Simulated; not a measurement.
A plane-wave DFT run (scalar-relativistic PAW potentials unless the input names others): input and command.

```yaml
crystal:
  lattice:
    - [3.0307985792, 3.0307985792, 0.0]
    - [-3.0307985792, 3.0307985792, 0.0]
    - [0.0, 0.0, 6.2434450732]
  atoms:
    - { symbol: Sn, position: [0.0, 0.0, 0.0] }
    - { symbol: Sn, position: [0.5, 0.5, 0.5] }
    - { symbol: Se, position: [0.5, 0.5, 0.0] }
    - { symbol: Se, position: [0.0, 0.0, 0.5] }
basis:
  ecutwfc: 420
kpoints:
  mp_grid: { grid: [8, 8, 6] }
hamiltonian:
  xc: pbe
scf:
  occupations: { method: fixed }
  max_iter: 75
output:
  forces: true
  eigenvalues: true
  stress: true
```

```bash
dft run input.yaml --threads 1 --pin off --max-ram 2560MiB --backend cpu --events-out ev --progress --plain --runs-dir out
```

Abridged log:
```
Pseudopotentials: kind: paw
Pseudopotential: Sn, paw, valence charge 14, recommended cutoff 420 eV (normal)
Pseudopotential: Se, paw, valence charge 16, recommended cutoff 420 eV (normal)
Functional definition: PBE
Crystal: 4 atoms, lattice volume = 114.701 Å³
Basis set: ecut = 420 eV, 2237 PW (Γ), exchange–correlation on 60×60×90 points (8 copies of the dense FFT grid, shifted against one another)
Bands: 36, of which v1, the nominal top of the filled ones, is band 30 counted from 1 (29 counted from 0)
Symmetry: 32 space group operations
Space group: I4/mmm (ITA 139), of the structure as read, at distance tolerance 4.9e-5 Å
k-points: 60 of 384
Initial density: superposition of atomic densities (neutral atoms: chi_scale 0, normalization atom), corrected by the library's trained network
Initial wavefunctions: pseudopotential atomic-orbital guess
Functional: x = pbe(κ = 0.804, μ = 0.21951497), c = pbe(β = 0.06672455)
SCF iter   1: F=—  HF=-22988.287460 eV  |F-HF|=—  |Δ(HF+E_count)|=         —  Δρ=5.74e-4  dr2=3.52e-4  ethr=1.77e-3  ⟨swp⟩=4.8  Hψ=7143  notcnv=0  defer=221
SCF iter   2: F=—  HF=-22988.286199 eV  |F-HF|=—  |Δ(HF+E_count)|=   1.26e-3  Δρ=4.44e-4  dr2=1.54e-4  ethr=5.87e-7  ⟨swp⟩=2.1  Hψ=4569  notcnv=0  defer=240
SCF iter   3: F=—  HF=-22988.286235 eV  |F-HF|=—  |Δ(HF+E_count)|=   3.62e-5  Δρ=2.09e-4  dr2=3.73e-5  ethr=2.56e-7  ⟨swp⟩=3.0  Hψ=4174  notcnv=0  defer=222
SCF iter   4: F=—  HF=-22988.286223 eV  |F-HF|=—  |Δ(HF+E_count)|=   1.16e-5  Δρ=5.49e-5  dr2=3.15e-6  ethr=6.22e-8  ⟨swp⟩=2.0  Hψ=3256  notcnv=0  defer=112
SCF iter   5: F=—  HF=-22988.286224 eV  |F-HF|=—  |Δ(HF+E_count)|=   4.90e-7  Δρ=2.28e-5  dr2=5.54e-7  ethr=5.25e-9  ⟨swp⟩=2.0  Hψ=3239  notcnv=0  defer=116
SCF iter   6: F=—  HF=-22988.286224 eV  |F-HF|=—  |Δ(HF+E_count)|=   2.12e-7  Δρ=1.31e-5  dr2=1.43e-7  ethr=9.24e-10  ⟨swp⟩=2.0  Hψ=3856  notcnv=0  defer=116
SCF iter   7: F=-22988.286224 eV  HF=-22988.286224 eV  |F-HF|=1.35e-9  |Δ(HF+E_count)|=   6.58e-8  Δρ=1.33e-6  dr2=1.82e-9  ethr=1.67e-10  ⟨swp⟩=10.6  Hψ=11133  notcnv=0
SCF 1 converged in 7 iterations: F = -22988.286224 eV  dr2 = 1.82e-9
SCF converged after 7 iterations
Free energy (F): -22988.286224 eV
Harris-Foulkes:  -22988.286224 eV  (|F-HF|=1.35e-9)
Internal energy: -22988.286224 eV  (E = F + TS)
E sigma→0 (E₀):  -22988.286224 eV
Fermi energy:    8.394675 eV
--- Forces (eV/Å), atoms counted from 1 ---
  atom   1  Sn     0.00000000     0.00000000     0.00000000
  atom   2  Sn     0.00000000     0.00000000     0.00000000
  atom   3  Se     0.00000000     0.00000000     0.00000000
  atom   4  Se     0.00000000     0.00000000     0.00000000
--- Stress (GPa, compression-positive) ---
       -0.390725       0.000000       0.000000
        0.000000      -0.390725       0.000000
        0.000000       0.000000      -3.051241
  P = ⅓ Tr σ = -1.2776 GPa (-12.776 kbar)
```

One setting here is unusual or wrong in general: fixed occupations typed without regard to the gap (scf.occupations: {"method": "gaussian", "width": 0.02} → {"method": "fixed"}). For this cell it did little harm to the result: the run converged in 7 SCF iterations (reference: 7) with an energy at zero smearing within 0.01 meV/atom of the reference's, pressure -1.28 GPa, largest force 0.000 eV/Å, gap on the mesh 0.39 eV. A reference run from the same start on usual settings converged with pressure -1.28 GPa, largest force 0.000 eV/Å, gap on the mesh 0.39 eV.

Time: 27 s on 1 thread of AMD EPYC (Zen 3) (shared host), peak memory 0.48 GiB.